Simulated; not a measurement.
## Ti2C, space group R-3m: a series of slab calculations, step by step

With the program's Python interface.

Notebook, run cell by cell (the value of a cell's last expression is shown):

In [1]:
```python
import dft
from ase import Atoms
from ase.build import surface
import numpy as np
import pandas as pd
```

In [2]:
```python
atoms = Atoms(
    ["Ti", "Ti", "C"],
    scaled_positions=[
        (0.245498, 0.245498, 0.245498),
        (0.754502, 0.754502, 0.754502),
        (0.5, 0.5, 0.5),
    ],
    cell=[
        (1.540698, 0.889523, 4.81377),
        (-1.540698, 0.889523, 4.81377),
        (0.0, -1.779045, 4.81377),
    ],
    pbc=True,
)
# the plane is named in the basis of this cell
rows = []
for value in [3.0, 4.0, 5.0, 6.5, 8.0]:
    slab = surface(atoms, (1, 1, 1), 2, vacuum=value)
    slab.pbc = True
    job = (
        dft.Crystal.from_ase(slab).calculation()
        .basis(41 * dft.Ry)
        .occupations("Fermi-Dirac")
        .functional("lda")
        .kpoints(6, 6, 1)
        .electric_field(axis=3, dipole_correction=True)
    )
    report = job.run(threads=1).report
    face = report["work_function"]
    rows.append((value, len(slab), report["free_energy_ev"], face["dipole_moment_e_ang"], face.get("phi_plus_ev"), face.get("phi_minus_ev")))
```
```text
RunWarning: efield: at this solve's end the planar-averaged density reaches 4.05e-2 e/Å³ inside the ramp window [0.8736, 0.1264] (bound 1e-5 e/Å³); the window's nearer edge stands 1.35 Å from this [...]
```

In [3]:
```python
print(pd.DataFrame(rows, columns=["vacuum each side (A)", "atoms", "F (eV)", "dipole (e A)", "phi upper (eV)", "phi lower (eV)"]).round(4).to_string(index=False))
```
```text
 vacuum each side (A)  atoms      F (eV)  dipole (e A)  phi upper (eV)  phi lower (eV)
                  3.0      6 -10289.4279           0.0          3.0049          3.3767
                  4.0      6 -10289.3702           0.0          4.4301          4.4301
                  5.0      6 -10289.3659          -0.0          4.5837          4.5918
                  6.5      6 -10289.3655           0.0          4.6086          4.6086
                  8.0      6 -10289.3655          -0.0          4.6095          4.6094
```

What to keep in mind:
- Absolute energies stand on the zero of these potentials, so only differences at equal settings mean something. A total without «per atom» is that of the whole cell that was run.
- The run is spin-unpolarised.
- The density doesn't vanish in the vacuum (a short gap or a low cutoff), which blurs the vacuum level.
- For a metal this k-point mesh is coarse: on a finer one energies can move by several to tens of meV an atom and pressures by half a GPa or more, differences at one mesh by less.
- This cell is a computed structure, which may not be the phase found in nature.
- Warnings are shown shortened and without file and line.
- The slabs are thin, unrelaxed cuts of the structure as given, on a modest mesh, so the surface energy isn't converged; Miller indices refer to the cell as typed, and unlike faces give only a mean.
- Wall time of the script: 23 s on 1 thread of Arm Neoverse V1, with other jobs on the host, peak memory 0.53 GiB.
